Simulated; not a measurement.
**Ta$_{2}$C: Boltzmann equation against the high-temperature formula, calculated with an electronic-structure code**

Space group P-3m1 (No. 164), 3 atoms in the cell of the first input below: a = 3.122 Å, b = 3.122 Å, c = 4.962 Å, α = 90.00°, β = 90.00°, γ = 120.00°.

The structure is a measured one, not always of the ambient phase, relaxed without spin–orbit coupling to zero pressure (pressure 0.0 GPa with this functional, without spin–orbit coupling). Functional: PBE.

Input:

```yaml
crystal:
  lattice:
    - [3.1223534203, 0.0, 0.0]
    - [-1.5611767101, 2.7040373816, 0.0]
    - [0.0, 0.0, 4.9617242866]
  atoms:
    - { symbol: Ta, position: [0.3333333333, 0.6666666667, 0.2524935752] }
    - { symbol: Ta, position: [0.6666666667, 0.3333333333, 0.7475064248] }
    - { symbol: C, position: [0.0, 0.0, 0.0] }
basis:
  ecutwfc: 420
  ecutrho_ratio: 4
kpoints:
  mp_grid: { grid: [12, 12, 8] }
hamiltonian:
  xc: pbe
scf:
  occupations: { method: methfessel_paxton, width: 0.2 }
output: {}
phonons:
  supercell: [2, 2, 2]
  qpath:
    path:
      - [[0.0, 0.0, 0.0], [0.5, 0.0, 0.0], [0.33333333, 0.33333333, 0.0], [0.0, 0.0, 0.0], [0.0, 0.0, 0.5], [0.5, 0.0, 0.5], [0.33333333, 0.33333333, 0.5], [0.0, 0.0, 0.5]]
      - [[0.5, 0.0, 0.5], [0.5, 0.0, 0.0]]
      - [[0.33333333, 0.33333333, 0.5], [0.33333333, 0.33333333, 0.0]]
    npoints: 6
  electrical_resistivity: { mesh: [24, 24, 16], temperatures: [50, 100, 200, 300, 500] }
  superconductivity: { mesh: [24, 24, 16], eliashberg_equations: false }
```

```bash
dft run input.yaml --threads 8 --pin off --max-ram 15360MiB --backend cpu --events-out ev --progress --plain --runs-dir out
```

Time: 2.3 min on 8 threads of Intel(R) Xeon(R) Platinum 8259CL CPU @ 2.50GHz (Skylake/Cascade Lake) (shared host), peak memory 3.7 GiB.

λ_tr,xx from the finest mesh down: 0.190, 0.167, 0.162. The next coarser mesh moves the resistivity at 300 K by 16 % along the axis that moves most.

The run gives λ_tr,xx = 0.190 and a Drude plasma energy ħω_p,xx = 3.52 eV.

Question: Estimate the resistivity along x at 300 K from the high-temperature formula.

Answer: ħ/τ = 2π λ_tr k_B T = 0.0309 eV and ρ = 1/(ε0 ω_p² τ) = 18.54 μΩ cm. The Boltzmann solution gives 15.29 μΩ cm, so the estimate is 21 % high; λ_tr itself still moves by 12 % between the two finest meshes.

```json
{"T (K)": "50", "ρ_xx (μΩ cm)": "0.52", "ρ_zz (μΩ cm)": "0.44", "formula, xx": "3.09", "R_H, field along x (10⁻¹¹ m³/C)": "-404", "R_H, field along z (10⁻¹¹ m³/C)": "-264"}
{"T (K)": "100", "ρ_xx (μΩ cm)": "3.12", "ρ_zz (μΩ cm)": "2.67", "formula, xx": "6.18", "R_H, field along x (10⁻¹¹ m³/C)": "-307", "R_H, field along z (10⁻¹¹ m³/C)": "-216"}
{"T (K)": "200", "ρ_xx (μΩ cm)": "9.05", "ρ_zz (μΩ cm)": "7.78", "formula, xx": "12.36", "R_H, field along x (10⁻¹¹ m³/C)": "-274", "R_H, field along z (10⁻¹¹ m³/C)": "-197"}
{"T (K)": "300", "ρ_xx (μΩ cm)": "15.29", "ρ_zz (μΩ cm)": "13.09", "formula, xx": "18.54", "R_H, field along x (10⁻¹¹ m³/C)": "-266", "R_H, field along z (10⁻¹¹ m³/C)": "-191"}
{"T (K)": "500", "ρ_xx (μΩ cm)": "28.15", "ρ_zz (μΩ cm)": "23.88", "formula, xx": "30.90", "R_H, field along x (10⁻¹¹ m³/C)": "-261", "R_H, field along z (10⁻¹¹ m³/C)": "-184"}
```

R_H depends on the direction of the field. At 300 K the next coarser mesh moves R_H by up to 1 %.

At 50 K the solution is 0.17 times the linear formula, and at 500 K 0.91 times. The formula is meant for temperatures above the phonon energies and for bands that vary little within k_B T.

Caveats: no spin-orbit coupling, which matters for these elements; not converged in the fine mesh; small supercell, couplings not converged in it.

The linear formula overestimates ρ_xx at every temperature listed, but the relative gap closes steadily on heating. This is the expected freezing out of phonons: the formula gives every mode its full classical population, whereas at 50 K only low-energy modes scatter, and mostly through small angles. The shortfall that remains at 500 K probably comes in part from the stiff vibrations of the light carbon atoms, which count fully in λ_tr but are not yet classically populated.

Resistivity is slightly lower along z throughout, so the layered structure does not make the transport two-dimensional. This suggests that metallic Ta–Ta bonding carries current across the carbon-free gaps, though the anisotropy is too small for its sign to be firm.

The negative Hall coefficient points to dominant electron-like orbits. Its magnitude falls on heating for both field directions, probably because scattering becomes more uniform over the Fermi surface, so it should not be read as a carrier count. Real samples would also show residual resistivity from carbon vacancies.
